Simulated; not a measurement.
# LaI: response to strain

Aim: deform LaI (equal xx and yy strain of +1 %) and compute stress, forces and field gradients with LAPW, PAW and all-electron datasets made for the crystal.

Method: DFT PBEsol, scalar-relativistic.

**1. The system as given**

It takes space group P6_3/mmc (No. 194, hexagonal). The conventional cell has a = 3.929 Å, b = 3.929 Å, c = 9.712 Å, α = 90.00°, β = 90.00°, γ = 120.00°. La (site symmetry -3m) has 6 I at 3.32 Å as nearest neighbours. I (site symmetry -6m2) has 6 La at 3.32 Å as nearest neighbours.

Structure file:

```xyz
4
Lattice="3.9292 0.0000 0.0000 -1.9646 3.4028 0.0000 0.0000 0.0000 9.7120" Properties=species:S:1:pos:R:3 pbc="T T T"
La    0.0000    0.0000    0.0000
La    0.0000    0.0000    4.8560
I     0.0000    2.2685    2.4280
I     1.9646    1.1343    7.2840
```

Atoms are numbered in the order of the input: La1, La2, I3, I4.

**2. The deformed structure**

Space group P6_3/mmc before, P6_3/mmc after.

**3. All-electron LAPW**

Contents of input.yaml:

```yaml
crystal:
  lattice:
    - [3.9684933048, 0.0, 0.0]
    - [-1.9842466524, 3.4368160166, 0.0]
    - [0.0, 0.0, 9.712]
  atoms:
    - { symbol: La, position: [0.0, 0.0, 0.0] }
    - { symbol: La, position: [0.0, 0.0, 0.5] }
    - { symbol: I, position: [0.3333333333, 0.6666666667, 0.25] }
    - { symbol: I, position: [0.6666666667, 0.3333333333, 0.75] }
kpoints:
  mp_grid: { grid: [8, 8, 3] }
  band_path:
    path:
      - [0.0, 0.0, 0.0]
      - [0.5, 0.0, 0.0]
      - [0.3333333333, 0.3333333333, 0.0]
      - [0.0, 0.0, 0.0]
      - [0.0, 0.0, 0.5]
      - [0.5, 0.0, 0.5]
      - [0.3333333333, 0.3333333333, 0.5]
      - [0.0, 0.0, 0.5]
      - [0.5, 0.0, 0.5]
    npoints: 5
scf:
  occupations: { method: fermi_dirac, width: 0.02 }
hamiltonian:
  xc: pbesol
  pseudopotentials: { kind: all_electron, lapw: { basis_error: 0.001 } }
output:
  forces: true
  stress: true
  eigenvalues: true
```

The run is started by

```console
> dft run input.yaml --threads 1 --pin off --max-ram 4096MiB --backend cpu --events-out ev --progress --plain --runs-dir out
```

Output, cut to the lines that bear on the results:

```text
LAPW: plane waves up to 6.220 Å⁻¹, error target 1.0e-3 eV per atom; small_component_spin mean_spin; I in spheres of 1.660 Å, 25 of its electrons in bands, Dirac shells []; La in spheres of 1.678 Å, 29 of its electrons in bands, Dirac shells []
[...]
Pseudopotentials: kind: all_electron
Pseudopotential: La, LAPW, valence charge 29, Koelling and Harmon's equation, gaussian nucleus
Pseudopotential: I, LAPW, valence charge 25, Koelling and Harmon's equation, gaussian nucleus
Functional definition: PBEsol
[...]
Crystal: 4 atoms, lattice volume = 132.462 Å³
Basis set: ecut = 147.42316618065632 eV, 535 PW (Γ), exchange–correlation at level 2
Bands: 65, of which v1, the nominal top of the filled ones, is band 54 counted from 1 (53 counted from 0)
Symmetry: 24 space group operations
Space group: P63/mmc (ITA 194), of the structure as read, at distance tolerance 5.1e-5 Å
k-points: 20 of 192
[...]
SCF iter   1: F=—  HF=-849166.614000 eV  |F-HF|=—  |Δ(HF+E_count)|=         —  Δρ=1.51e-2  dr2=1.44e0  ethr=1.33e-3  ⟨swp⟩=2.0  Hψ=8086  notcnv=0
[...]
the basis was enlarged: its passes take 348.8 KiB over the memory plan, 1 of 1 planned eigensolver slots
[...]
SCF iter   9: F=-849165.973314 eV  HF=-849165.973314 eV  |F-HF|=6.52e-9  |Δ(HF+E_count)|=   3.13e-8  Δρ=2.67e-6  dr2=1.90e-8  ethr=1.14e-10  ⟨swp⟩=3.0  Hψ=4253  notcnv=0
[...]
NSCF: frozen V_eff on 41 k-points
SCF converged after 9 iterations
Free energy (F): -849165.973314 eV
[...]
E sigma→0 (E₀):  -849165.971211 eV
Entropy (-TS):   -0.004205 eV (-1.051 meV/atom)
Fermi energy:    14.576376 eV
[...]
--- Forces (eV/Å), atoms counted from 1 ---
  atom   1  La     0.00000000    -0.00000000     0.00000000
  atom   2  La     0.00000000     0.00000000     0.00000000
  atom   3  I      0.00000000     0.00000000     0.00000000
  atom   4  I      0.00000000    -0.00000000     0.00000000
[...]
--- Stress (GPa, compression-positive) ---
       -2.309724       0.000000       0.000000
       -0.000000      -2.309724       0.000000
        0.000000       0.000000      -3.095718
  P = ⅓ Tr σ = -2.5717 GPa (-25.717 kbar)
--- Band table (eV; the first three rows and the last of 20) ---
[...]
```

Run time: 38 s. Hardware: 1 thread of Arm Neoverse V2, shared host; peak memory 0.39 GiB.

This run gives: pressure -2.57 GPa; no gap.

**4. PAW on the default files**

Contents of input.yaml:

```yaml
crystal:
  lattice:
    - [3.9684933048, 0.0, 0.0]
    - [-1.9842466524, 3.4368160166, 0.0]
    - [0.0, 0.0, 9.712]
  atoms:
    - { symbol: La, position: [0.0, 0.0, 0.0] }
    - { symbol: La, position: [0.0, 0.0, 0.5] }
    - { symbol: I, position: [0.3333333333, 0.6666666667, 0.25] }
    - { symbol: I, position: [0.6666666667, 0.3333333333, 0.75] }
kpoints:
  mp_grid: { grid: [8, 8, 3] }
scf:
  occupations: { method: fermi_dirac, width: 0.02 }
hamiltonian:
  xc: pbesol
  pseudopotentials: { kind: paw }
output:
  forces: true
  stress: true
  eigenvalues: true
  efg: { contact_densities: true }
```

The run is started by

```console
> dft run input.yaml --threads 1 --pin off --max-ram 4096MiB --backend cpu --events-out ev --progress --plain --runs-dir out
```

Output, cut to the lines that bear on the results:

```text
I, La: output.efg is read without spin–orbit coupling, which moves field gradients at and beside such atoms by some per cent and up to a factor of two; PAW files take it under magnetization.noncollinear and magnetization.spin_orbit
[...]
Pseudopotentials: kind: paw
Pseudopotential: La, paw, valence charge 11, recommended cutoff 420 eV (normal)
Pseudopotential: I, paw, valence charge 17, recommended cutoff 420 eV (normal)
[... 1 set-up line as earlier in the session ...]
[...]
Crystal: 4 atoms, lattice volume = 132.462 Å³
Basis set: ecut = 420 eV, 2577 PW (Γ), exchange–correlation on 54×54×144 points (8 copies of the dense FFT grid, shifted against one another)
Bands: 34, of which v1, the nominal top of the filled ones, is band 28 counted from 1 (27 counted from 0)
[... 2 set-up lines as earlier in the session ...]
k-points: 20 of 192
[...]
--- Stress (GPa, compression-positive) ---
       -2.326458       0.000000       0.000000
        0.000000      -2.326458       0.000000
        0.000000       0.000000      -3.137142
  P = ⅓ Tr σ = -2.5967 GPa (-25.967 kbar)
--- PAW observables at the nuclei: V_zz in 10²¹ V/m², potentials from the cell's mean, atoms counted from 1 ---
  atom   1  La V_zz =    +0.662906   η = 0.0000   by run symmetry: allowed
            electrostatic potential = -9876.020356 V   contact ρ = 2244012.527415 e/Å³
  atom   2  La V_zz =    +0.662906   η = 0.0000   by run symmetry: allowed
            electrostatic potential = -9876.020356 V   contact ρ = 2244012.527415 e/Å³
  atom   3  I  V_zz =   +13.033460   η = 0.0000   by run symmetry: allowed
            electrostatic potential = -8891.655496 V   contact ρ = 1601671.743532 e/Å³
  atom   4  I  V_zz =   +13.033460   η = 0.0000   by run symmetry: allowed
            electrostatic potential = -8891.655496 V   contact ρ = 1601671.743532 e/Å³
--- Band table (eV; the first three rows and the last of 20) ---
[...]
```

Wall time 8.5 s (1 thread of Arm Neoverse V2, shared host); peak memory 0.48 GiB.

This run gives: pressure -2.60 GPa; no gap; Vzz La1 0.66 (η = 0.00), I3 13.03 (η = 0.00) (10²¹ V/m²).

**5. All-electron PAW on datasets made for the crystal**

input.yaml: that of step 4 with these lines changed.

```diff
@@ -16,3 +16,3 @@
   xc: pbesol
-  pseudopotentials: { kind: paw }
+  pseudopotentials: { kind: all_electron, datasets: crystal }
 output:
```

The run is started by

```console
> dft run input.yaml --threads 1 --pin off --max-ram 4096MiB --backend cpu --events-out ev --progress --plain --runs-dir out
```

Output, cut to the lines that bear on the results:

```text
[...]
band count auto-derived: 43 (N_el = 36.0; filled up to band 18; 22 by the electrons, moments and atoms)
I, La: output.efg is read without spin–orbit coupling, which moves field gradients at and beside such atoms by some per cent and up to a factor of two; PAW files take it under magnetization.noncollinear and magnetization.spin_orbit
[...]
[... 1 set-up line as earlier in the session ...]
Pseudopotential: La, paw, valence charge 11, recommended cutoff 260 eV (normal), Koelling and Harmon's equation, gaussian nucleus
Pseudopotential: I, paw, valence charge 17, recommended cutoff 260 eV (normal), Koelling and Harmon's equation, gaussian nucleus
[... 1 set-up line as earlier in the session ...]
[...]
Crystal: 4 atoms, lattice volume = 132.462 Å³
Basis set: ecut = 260 eV, 1249 PW (Γ), exchange–correlation on 48×48×108 points (8 copies of the dense FFT grid, shifted against one another)
[...]
       -2.311467       0.000000       0.000000
        0.000000      -2.311467       0.000000
        0.000000       0.000000      -3.098005
  P = ⅓ Tr σ = -2.5736 GPa (-25.736 kbar)
  It holds what live shells' own plane waves past their cutoff add
--- PAW observables at the nuclei: V_zz in 10²¹ V/m², potentials from the cell's mean, atoms counted from 1 ---
  atom   1  La V_zz =    +0.745004   η = 0.0000   by run symmetry: allowed
            electrostatic potential = -9873.889977 V   contact ρ = 2243561.126564 e/Å³
  atom   2  La V_zz =    +0.745004   η = 0.0000   by run symmetry: allowed
            electrostatic potential = -9873.889977 V   contact ρ = 2243561.126564 e/Å³
  atom   3  I  V_zz =   +13.066041   η = 0.0000   by run symmetry: allowed
            electrostatic potential = -8889.639461 V   contact ρ = 1601465.863856 e/Å³
  atom   4  I  V_zz =   +13.066041   η = 0.0000   by run symmetry: allowed
            electrostatic potential = -8889.639461 V   contact ρ = 1601465.863856 e/Å³
--- Band table (eV; the first three rows and the last of 20) ---
[...]
```

Wall time 17 s (1 thread of Arm Neoverse V2, shared host); peak memory 0.76 GiB.

Result: pressure -2.57 GPa; no gap; Vzz La1 0.75 (η = 0.00), I3 13.07 (η = 0.00) (10²¹ V/m²).

**6. Side by side**

Stress (GPa, compression positive):

```csv
method,xx,yy,zz,yz,xz,xy
LAPW,-2.31,-2.31,-3.10,0.00,0.00,0.00
PAW,-2.33,-2.33,-3.14,0.00,0.00,0.00
crystal datasets,-2.31,-2.31,-3.10,0.00,0.00,0.00
```

```
          method  pressure (GPa)  Vzz La1 (10²¹ V/m²)  Vzz I3 (10²¹ V/m²)  SCF cycles, all passes
            LAPW           -2.57                    –                   –                       9
             PAW           -2.60                 0.66               13.03                       7
crystal datasets           -2.57                 0.75               13.07                       8
```

**7. Outcome**

| quantity | value |
| --- | --- |
| pressure | LAPW -2.57, PAW -2.60, crystal datasets -2.57 GPa |
| largest shear or deviatoric stress (LAPW) | 0.52 GPa |

What this shows: The largest part of the stress beyond the pressure is 0.52 GPa in size, in the zz component; the atoms are carried along and not relaxed. No run of the undeformed cell stands beside it, so the pressure holds what the given cell had before the change. PAW: stress within 0.04 GPa of LAPW. Crystal datasets: stress within 0.01 GPa of LAPW. Spin-orbit coupling is left out, though the cell holds La; in elements this heavy it can shift bands and gaps by tenths of an eV.
